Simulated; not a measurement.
MnPt$_{3}$: equilibrium cell

Method: plane-wave DFT with PAW (420 eV, 500 eV for r²SCAN). Each run relaxes cell and atoms to zero pressure from this start:

```cif
data_structure
_symmetry_space_group_name_H-M 'P 1'
_symmetry_Int_Tables_number 1
_cell_length_a 3.8970
_cell_length_b 3.8970
_cell_length_c 3.8970
_cell_angle_alpha 90.000
_cell_angle_beta 90.000
_cell_angle_gamma 90.000
_cell_volume 59.18
loop_
_atom_site_label
_atom_site_type_symbol
_atom_site_fract_x
_atom_site_fract_y
_atom_site_fract_z
_atom_site_occupancy
Mn1 Mn 0.00000 0.00000 0.00000 1
Pt1 Pt 0.00000 0.50000 0.50000 1
Pt2 Pt 0.50000 0.00000 0.50000 1
Pt3 Pt 0.50000 0.50000 0.00000 1
```

```json
{
 "Γ-centred k-mesh": "12×12×12",
 "occupation rule": "Gaussian smearing, 0.1 eV",
 "list of starting moments (μB, in atom order)": "4.13 0.17 0.17 0.17",
 "check for lower electronic states after the SCF": "on"
}
```

Lengths are those of the conventional cell, space group Pm-3m.

**Question.** Order by relaxed volume, smallest first.
A. PBEsol
B. r2SCAN
C. LDA
D. PBE

**Answer.** C (14.18 Å³/atom), A (14.52 Å³/atom), B (14.94 Å³/atom), D (15.14 Å³/atom).

```json
{"functional": "LDA", "a (Å)": "3.842", "volume (Å³/atom)": "14.18", "gap on mesh (eV)": "metal"}
{"functional": "PBEsol", "a (Å)": "3.873", "volume (Å³/atom)": "14.52", "gap on mesh (eV)": "metal"}
{"functional": "PBE", "a (Å)": "3.927", "volume (Å³/atom)": "15.14", "gap on mesh (eV)": "metal"}
{"functional": "r2SCAN", "a (Å)": "3.909", "volume (Å³/atom)": "14.94", "gap on mesh (eV)": "metal"}
```

Cost: 4 runs of about 14 core-minutes in all, on Arm Neoverse V2 (shared hosts).